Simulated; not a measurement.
BeTe (started from an entry of an open crystallographic database) at its r2SCAN geometry. One PBE run serves as the base. The settings are then varied one at a time, some on purpose to values that make no sense. Doubtful ones may also carry a cap on iterations. All numbers are computed, and spin polarisation is off unless an edit sets a moment.

Base input:
```yaml
crystal:
  lattice:
    - [0.0, 2.8286228801, 2.8286228801]
    - [2.8286228801, 0.0, 2.8286228801]
    - [2.8286228801, 2.8286228801, 0.0]
  atoms:
    - { symbol: Be, position: [0.0, 0.0, 0.0] }
    - { symbol: Te, position: [0.25, 0.25, 0.25] }
kpoints:
  mp_grid: { grid: [6, 6, 6] }
hamiltonian:
  xc: pbe
scf:
  occupations: { method: fixed }
  n_extra_bands: 4
output:
  forces: true
  stress: true
  eigenvalues: true
```

Base results:
```
Basis set: ecut = 420 eV, 893 PW (Γ)
Symmetry: 24 space group operations
Space group: F-43m (ITA 216)
k-points: 16 of 216 (time reversal used)
SCF converged after 6 iterations
Free energy (F): -7073.439061 eV
Fermi energy:    7.232839 eV
--- Stress (GPa, compression-positive) ---
        0.238938       0.000000       0.000000
        0.000000       0.238938       0.000000
        0.000000       0.000000       0.238938
  P = ⅓ Tr σ = 0.2389 GPa (2.389 kbar)
--- Band table (eV; the first three rows and the last of 16) ---
  k-point 0: bands = […, -28.9554, -28.9554, -4.9767, 7.2328, 7.2328, 7.2328, 10.8706, 10.8706, 10.8706, 10.9598]
  k-point 1: bands = […, -28.9553, -28.9553, -4.7236, 5.2703, 6.8641, 6.8641, 10.6849, 11.4041, 11.4041, 12.9434]
  k-point 2: bands = […, -28.9549, -28.9549, -4.0930, 2.8495, 6.3342, 6.3342, 10.3964, 11.8702, 11.8702, 14.9892]
  k-point 15: bands = […, -28.9564, -28.9536, -3.1676, 2.5237, 3.9181, 4.2165, 10.9677, 11.5263, 14.5447, 14.8350]
```
The gap over this mesh is 2.019 eV.

Command: `dft run input.yaml --threads 4 --pin off --max-ram 3686MiB --backend cpu --events-out ev --progress --plain --runs-dir out`.

Problem. Predict the outcome of this edit.
```yaml
hamiltonian:
  xc: b3pw
```

Solution. The program doesn't start.
```
Error: YAML parse error: line 12 column 7: hamiltonian.xc: unknown variant `b3pw`, expected one of […]
```

Problem. The input is altered as follows. How does the run end?
```yaml
kpoints:
  mp_grid: { grid: [3, 3, 3] }
```

Solution. The free energy moves by +157 meV an atom, the mean stress by +1.54 GPa and the gap on the mesh by +0.252 eV (to 2.271). The gap changes mostly because other points are sampled; a mesh that misses a band edge overestimates it. The mesh is too coarse.
```
k-points: 4 of 27 (time reversal used)
SCF converged after 6 iterations
Free energy (F): -7073.125802 eV
Fermi energy:    7.296425 eV
--- Stress (GPa, compression-positive) ---
        1.776340       0.000000       0.000000
        0.000000       1.776340       0.000000
        0.000000       0.000000       1.776340
  P = ⅓ Tr σ = 1.7763 GPa (17.763 kbar)
--- Band table (eV) ---
  k-point 0: bands = […, -28.8053, -28.8053, -4.9080, 7.2964, 7.2964, 7.2964, 10.8978, 10.8978, 10.8978, 11.0197]
  k-point 1: bands = […, -28.8047, -28.8047, -4.0190, 2.8968, 6.3911, 6.3911, 10.4389, 11.9008, 11.9008, 15.0358]
  k-point 2: bands = […, -28.8066, -28.8034, -3.7090, 3.3451, 5.1265, 5.1265, 9.5676, 10.7886, 15.0510, 15.0510]
  k-point 3: bands = […, -28.8055, -28.8041, -3.2231, 2.6812, 3.3884, 5.3922, 10.3245, 14.0555, 14.2899, 14.7966]
```

Problem. What happens with this change?
```yaml
scf:
  occupations: { method: tetrahedron }
```

Solution. Energy, stress and gap stay within 1 meV an atom, 0.1 GPa and 0.005 eV of the base.

Spin-orbit coupling is left out, which matters wherever the heavy atoms make up the band edges.
